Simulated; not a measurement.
Here is a calculation.

File input.yaml:

```yaml
crystal:
  lattice:
    - [3.861, 0.0, 0.0]
    - [-1.9305, 3.343724084, 0.0]
    - [0.0, 0.0, 5.297]
  atoms:
    - { symbol: Te, position: [0.6666666667, 0.3333333333, 0.75] }
    - { symbol: Te, position: [0.3333333333, 0.6666666667, 0.25] }
    - { symbol: Ni, position: [0.0, 0.0, 0.0], spin: 1.0 }
hamiltonian:
  xc: r2scan
  pseudopotentials: { kind: paw }
  hubbard: { sites: [{ species: Ni, l: d, u_eff: 1.0 }] }
magnetization:
  spin_polarized: true
kpoints:
  mp_grid: { grid: [8, 8, 5] }
  band_path:
    path:
      - [[0.0, 0.0, 0.0], [0.5, 0.0, 0.0], [0.3333333333, 0.3333333333, 0.0], [0.0, 0.0, 0.0], [0.0, 0.0, 0.5], [0.5, 0.0, 0.5], [0.3333333333, 0.3333333333, 0.5], [0.0, 0.0, 0.5]]
      - [[0.5, 0.0, 0.5], [0.5, 0.0, 0.0]]
      - [[0.3333333333, 0.3333333333, 0.0], [0.3333333333, 0.3333333333, 0.5]]
    npoints: 14
scf:
  occupations: { method: fermi_dirac, width: 0.05 }
  n_extra_bands: 7
output:
  forces: true
  stress: true
  eigenvalues: true
  fatbands: false
  write_density: true
  write_potential: true
  elf: true
  volumetric_format: npy
```

Potentials or basis: built-in PAW.

Command:

```sh
$ dft run input.yaml --threads 2 --pin off --max-ram 5632MiB --backend cpu --events-out ev --progress --plain --runs-dir out
```

Problem. What does it give for the pressure?

Solution. 0.2 GPa.

Problem. What does it give for the site moments?

Solution. Te -0.01; Ni +0.35 μB.

Problem. What does it give for the net moment?

Solution. 0.30 μB per cell.

Levels at the corners of the path, in eV from the Fermi level:
Spin up:
```csv
point,band 21,band 22,band 23,band 24,band 25,band 26,band 27,band 28,band 29,band 30
Γ,-2.80,-2.27,0.30,0.30,0.75,0.75,2.47,4.14,6.08,6.85
M,-3.42,-3.02,-2.64,-2.58,-2.25,-0.23,1.92,3.57,6.29,6.36
K,-3.48,-2.70,-2.14,-1.85,-1.85,-0.70,-0.70,3.39,7.92,8.77
Γ,-2.80,-2.27,0.30,0.30,0.75,0.75,2.47,4.14,6.08,6.85
A,-2.82,-1.77,-0.95,-0.29,-0.29,1.53,1.53,5.17,5.77,5.77
L,-2.65,-2.64,-2.54,-2.13,-0.38,0.22,1.03,4.70,5.40,6.69
H,-3.02,-3.02,-2.66,-2.35,-2.35,2.09,2.09,7.31,7.31,7.55
A,-2.82,-1.77,-0.95,-0.29,-0.29,1.53,1.53,5.17,5.77,5.77
L,-2.65,-2.64,-2.54,-2.13,-0.38,0.22,1.03,4.70,5.40,6.69
M,-3.42,-3.02,-2.64,-2.58,-2.25,-0.23,1.92,3.57,6.29,6.36
K,-3.48,-2.70,-2.14,-1.85,-1.85,-0.70,-0.70,3.39,7.92,8.77
H,-3.02,-3.02,-2.66,-2.35,-2.35,2.09,2.09,7.31,7.31,7.55
```
Spin down:
| point | band 23 | band 24 | band 25 | band 26 | band 27 | band 28 |
| --- | --- | --- | --- | --- | --- | --- |
| Γ | 0.25 | 0.25 | 1.13 | 1.13 | 2.41 | 4.14 |
| M | -2.37 | -2.34 | -1.81 | 0.26 | 2.24 | 3.64 |
| K | -2.19 | -1.74 | -1.74 | -0.02 | -0.02 | 3.43 |
| Γ | 0.25 | 0.25 | 1.13 | 1.13 | 2.41 | 4.14 |
| A | -0.89 | -0.32 | -0.32 | 1.89 | 1.89 | 5.15 |
| L | -2.17 | -2.14 | -0.44 | 0.65 | 1.41 | 4.76 |
| H | -2.29 | -2.09 | -2.09 | 2.31 | 2.31 | 7.35 |
| A | -0.89 | -0.32 | -0.32 | 1.89 | 1.89 | 5.15 |
| L | -2.17 | -2.14 | -0.44 | 0.65 | 1.41 | 4.76 |
| M | -2.37 | -2.34 | -1.81 | 0.26 | 2.24 | 3.64 |
| K | -2.19 | -1.74 | -1.74 | -0.02 | -0.02 | 3.43 |
| H | -2.29 | -2.09 | -2.09 | 2.31 | 2.31 | 7.35 |

Caveat: the magnetic or orbital state may not be the lowest; spin-orbit coupling is left out, which moves the levels of the heavy elements; the PAW data sets come from PBE, with cores solved anew for the run's functional, which leaves a small shift of forces and pressure; the U is typed as a test and isn't derived for this compound. The state reached can hang on the start; a lower one may exist.

The r2SCAN+U band structure behind this (3 atoms in its input) took 40 s of wall time on 2 threads of Arm Neoverse V2, with a peak memory of 0.79 GiB. The host was shared, so the time is rough. The program was a development build.
